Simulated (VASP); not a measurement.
# GdAlO3 (Pm-3m) in VASP: a series of runs, part 2 of 2

VASP 6.6.1.

## 3. Band structure, rSCAN, collinear spin, ferromagnetic start

Input file INCAR:

```
ALGO = Normal
EDIFF = 1E-6
ENCUT = 520
ISIF = 2
ISMEAR = -1
ISPIN = 2
LASPH = T
LCHARG = F
LMAXMIX = 6
LMIXTAU = T
LORBIT = 11
LREAL = F
LWAVE = F
MAGMOM = 7 0 0 0 0
METAGGA = RSCAN
NBANDS = 32
NELM = 150
PREC = Accurate
SIGMA = 0.05
```

Input file KPOINTS:

```
k-points
0
Gamma
  7 7 7
```

Input file POSCAR:

```
GdAlO3
1.0
    3.7353280000      0.0000000000      0.0000000000
    0.0000000000      3.7353280000      0.0000000000
    0.0000000000      0.0000000000      3.7353280000
Gd Al O
1 1 3
Direct
    0.0000000000      0.0000000000      0.0000000000
    0.5000000000      0.5000000000      0.5000000000
    0.5000000000      0.5000000000      0.0000000000
    0.5000000000      0.0000000000      0.5000000000
    0.0000000000      0.5000000000      0.5000000000
```

Input file KPOINTS_OPT:

```
path GXMGRX,MR
15
line-mode
reciprocal
 0.0000000000  0.0000000000  0.0000000000  G
 0.0000000000  0.5000000000  0.0000000000  X

 0.0000000000  0.5000000000  0.0000000000  X
 0.5000000000  0.5000000000  0.0000000000  M

 0.5000000000  0.5000000000  0.0000000000  M
 0.0000000000  0.0000000000  0.0000000000  G

 0.0000000000  0.0000000000  0.0000000000  G
 0.5000000000  0.5000000000  0.5000000000  R

 0.5000000000  0.5000000000  0.5000000000  R
 0.0000000000  0.5000000000  0.0000000000  X

 0.5000000000  0.5000000000  0.0000000000  M
 0.5000000000  0.5000000000  0.5000000000  R
```

Potentials or basis: VASP PAW PBE potentials, release 64 (Gd, Al, O).

Started as:

```console
cat potpaw_PBE.64/Gd/POTCAR potpaw_PBE.64/Al/POTCAR potpaw_PBE.64/O/POTCAR > POTCAR
mpirun -np 1 vasp_std > vasp.out
```

OUTCAR:

```text
EDIFF = 1E-6
   ENCUT = 520
   ISIF = 2
   ISMEAR = -1
   ISPIN = 2
   LASPH = T
   LORBIT = 11
   LREAL = F
   METAGGA = RSCAN
   NELM = 150
   PREC = Accurate

 ion  position               nearest neighbor table
   1  0.000  0.000  0.000-   3 2.64   4 2.64   5 2.64   4 2.64   5 2.64   3 2.64   5 2.64   5 2.64
                             3 2.64   4 2.64   4 2.64   3 2.64   2 3.23   2 3.23   2 3.23   2 3.23
   2  0.500  0.500  0.500-   3 1.87   4 1.87   5 1.87   3 1.87   4 1.87   5 1.87   1 3.23   1 3.23
                             1 3.23   1 3.23   1 3.23   1 3.23   1 3.23   1 3.23
   3  0.500  0.500  0.000-   2 1.87   2 1.87   1 2.64   1 2.64   1 2.64   1 2.64
   4  0.500  0.000  0.500-   2 1.87   2 1.87   1 2.64   1 2.64   1 2.64   1 2.64
   5  0.000  0.500  0.500-   2 1.87   2 1.87   1 2.64   1 2.64   1 2.64   1 2.64

  LATTYP: Found a simple cubic cell.
 ALAT       =     3.7353280000

  Lattice vectors:

 A1 = (   3.7353280000,   0.0000000000,   0.0000000000)
 A2 = (   0.0000000000,   3.7353280000,   0.0000000000)
 A3 = (   0.0000000000,   0.0000000000,   3.7353280000)

Analysis of symmetry for initial positions (statically):
=====================================================================
[... 1568 lines left out ...]
  in kB      -63.7192392    -63.7192392    -63.7192392     -0.0000000     -0.0000000      0.0000000
  external PRESSURE =     -63.7192392 kB  Pullay stress =       0.0000000 kB

 VOLUME and BASIS-vectors are now :
 -----------------------------------------------------------------------------
  energy-cutoff  :      520.00
  volume of cell :       52.12
      direct lattice vectors                 reciprocal lattice vectors
     3.735328000  0.000000000  0.000000000     0.267714107  0.000000000  0.000000000
     0.000000000  3.735328000  0.000000000     0.000000000  0.267714107  0.000000000
     0.000000000  0.000000000  3.735328000     0.000000000  0.000000000  0.267714107

 POSITION                                       TOTAL-FORCE (eV/Angst)
 -----------------------------------------------------------------------------------
      0.00000      0.00000      0.00000         0.000000      0.000000      0.000000
      1.86766      1.86766      1.86766         0.000000      0.000000      0.000000
      1.86766      1.86766      0.00000         0.000000      0.000000      0.000000
      1.86766      0.00000      1.86766         0.000000      0.000000      0.000000
      0.00000      1.86766      1.86766         0.000000      0.000000      0.000000
 -----------------------------------------------------------------------------------
    total drift:                               -0.000000      0.000000      0.000000

  FREE ENERGIE OF THE ION-ELECTRON SYSTEM (eV)
  ---------------------------------------------------
  free  energy   TOTEN  =      -115.6027245867 eV

  energy  without entropy=     -115.6027245867  energy(sigma->0) =     -115.60272459

 total charge

# of ion       s       p       d       f       tot
--------------------------------------------------
    1        2.014   5.664   0.350   7.010  15.037
    2        0.304   0.430   0.000   0.000   0.734
    3        1.557   3.598   0.000   0.000   5.155
    4        1.557   3.598   0.000   0.000   5.155
    5        1.557   3.598   0.000   0.000   5.155
--------------------------------------------------
tot          6.989  16.888   0.350   7.010  31.237

 magnetization (x)

# of ion       s       p       d       f       tot
--------------------------------------------------
    1       -0.017  -0.139   0.038   6.873   6.755
    2       -0.000  -0.000   0.000   0.000  -0.000
    3        0.000  -0.008   0.000   0.000  -0.008
    4        0.000  -0.008   0.000   0.000  -0.008
    5        0.000  -0.008   0.000   0.000  -0.008
--------------------------------------------------
tot         -0.016  -0.164   0.038   6.873   6.731
```

OSZICAR:

```text
N       E                     dE             d eps       ncg     rms          rms(c)
DAV:   1     0.213046474204E+03    0.21305E+03   -0.16183E+04  3864   0.601E+03
DAV:   2    -0.940203505045E+02   -0.30707E+03   -0.27324E+03  3960   0.677E+02
DAV:   3    -0.126854070015E+03   -0.32834E+02   -0.32278E+02  4112   0.157E+02
DAV:   4    -0.129847443453E+03   -0.29934E+01   -0.29685E+01  4960   0.300E+01
DAV:   5    -0.130006808995E+03   -0.15937E+00   -0.15925E+00  4528   0.881E+00    0.704E+01
DAV:   6    -0.116230399034E+03    0.13776E+02   -0.45818E+01  3800   0.141E+02    0.123E+02
DAV:   7    -0.117260594373E+03   -0.10302E+01   -0.37412E+00  3928   0.130E+01    0.149E+02
DAV:   8    -0.115291658805E+03    0.19689E+01   -0.12543E+00  4216   0.153E+01    0.138E+02
DAV:   9    -0.116062470541E+03   -0.77081E+00   -0.24601E+00  3960   0.323E+01    0.829E+01
DAV:  10    -0.115971743263E+03    0.90727E-01   -0.24770E-01  4664   0.643E+00    0.584E+01
[... 55 further cycles ...]
DAV:   1     0.129905120854E+05   -0.14375E+05     1904
DAV:   2     0.103014500853E+05   -0.26891E+04     2024
DAV:   3     0.996866210410E+04   -0.33279E+03     2040
DAV:   4     0.994065231725E+04   -0.28010E+02     2480
DAV:   5     0.993869807049E+04   -0.19542E+01     2056
DAV:   6     0.993855054875E+04   -0.14752E+00     2016
DAV:   7     0.993854530955E+04   -0.52392E-02     2064
DAV:   8     0.993854518770E+04   -0.12184E-03     2024
DAV:   9     0.993854518164E+04   -0.60676E-05     1576
DAV:  10     0.993854518146E+04   -0.17500E-06     1104
```

stdout:

```text
POSCAR found type information on POSCAR GdAlO
 POSCAR found :  3 types and       5 ions
 scaLAPACK will be used
 -----------------------------------------------------------------------------
|                                                                             |
|                                                                             |
|     You enforced a specific xc type in the INCAR file but a different       |
|     I HOPE YOU KNOW WHAT YOU ARE DOING!                                     |
|                                                                             |
 -----------------------------------------------------------------------------

 LDA part: xc-table for (None), standard interpolation
 POSCAR, INCAR and KPOINTS ok, starting setup
 FFT: planning ... GRIDC
 FFT: planning ... GRID_SOFT
 FFT: planning ... GRID
 WAVECAR not read
 entering main loop
 Start KPOINTS_OPT (optional k-point list driver)
k-point batch [1-20\90]
k-point batch [21-40\90]
k-point batch [41-60\90]
k-point batch [61-80\90]
k-point batch [81-90\90]
```

Results:

| Property | Result |
| --- | --- |
| Free energy | -115.6027 eV |
| Pressure | -6.4 GPa |
| Band gap on the k mesh | 3.07 eV, indirect (least direct gap 3.13 eV) |
| Band gap along the path | 2.99 eV, indirect (least direct gap 3.06 eV) |
| Net moment | 7.00 μB per cell |
| Site moments | Gd +6.75; Al -0.00; O -0.01 μB |
| Valence electrons inside the program's atomic spheres | Gd 15.04; Al 0.73; O 5.16 |

Levels at the corners of the path, in eV from the valence-band top:
Spin up:
```csv
point,band 21,band 22,band 23,band 24,band 25,band 26
Γ,-0.66,-0.66,-0.66,3.10,3.10,5.08
X,-2.02,-1.47,-1.47,5.47,5.55,5.77
X,-2.02,-1.47,-1.47,5.47,5.55,5.77
M,-2.14,-1.94,-0.35,5.89,5.96,7.73
M,-2.14,-1.94,-0.35,5.89,5.96,7.73
Γ,-0.66,-0.66,-0.66,3.10,3.10,5.08
Γ,-0.66,-0.66,-0.66,3.10,3.10,5.08
R,0.00,0.00,0.00,5.06,5.06,5.06
R,0.00,0.00,0.00,5.06,5.06,5.06
X,-2.02,-1.47,-1.47,5.47,5.55,5.77
M,-2.14,-1.94,-0.35,5.89,5.96,7.73
R,0.00,0.00,0.00,5.06,5.06,5.06
```
Spin down:
| point | band 14 | band 15 | band 16 | band 17 | band 18 | band 19 |
| --- | --- | --- | --- | --- | --- | --- |
| Γ | -0.65 | -0.65 | -0.65 | 3.14 | 3.23 | 3.23 |
| X | -2.29 | -1.43 | -1.43 | 2.99 | 3.08 | 3.10 |
| X | -2.29 | -1.43 | -1.43 | 2.99 | 3.08 | 3.10 |
| M | -2.17 | -1.94 | -0.32 | 3.00 | 3.00 | 3.11 |
| M | -2.17 | -1.94 | -0.32 | 3.00 | 3.00 | 3.11 |
| Γ | -0.65 | -0.65 | -0.65 | 3.14 | 3.23 | 3.23 |
| Γ | -0.65 | -0.65 | -0.65 | 3.14 | 3.23 | 3.23 |
| R | -0.27 | -0.27 | -0.27 | 3.06 | 3.06 | 3.06 |
| R | -0.27 | -0.27 | -0.27 | 3.06 | 3.06 | 3.06 |
| X | -2.29 | -1.43 | -1.43 | 2.99 | 3.08 | 3.10 |
| M | -2.17 | -1.94 | -0.32 | 3.00 | 3.00 | 3.11 |
| R | -0.27 | -0.27 | -0.27 | 3.06 | 3.06 | 3.06 |

Caveat: the PAW data sets were made with another functional, which shifts forces and pressure a little; spin-orbit coupling is left out, which moves the levels of the heavy elements; a cell with one magnetic atom can't hold antiferromagnetic order, which such compounds often take; without U or exact exchange the f levels are misplaced, which can shift volumes. The state reached can hang on the start; a lower one may exist.
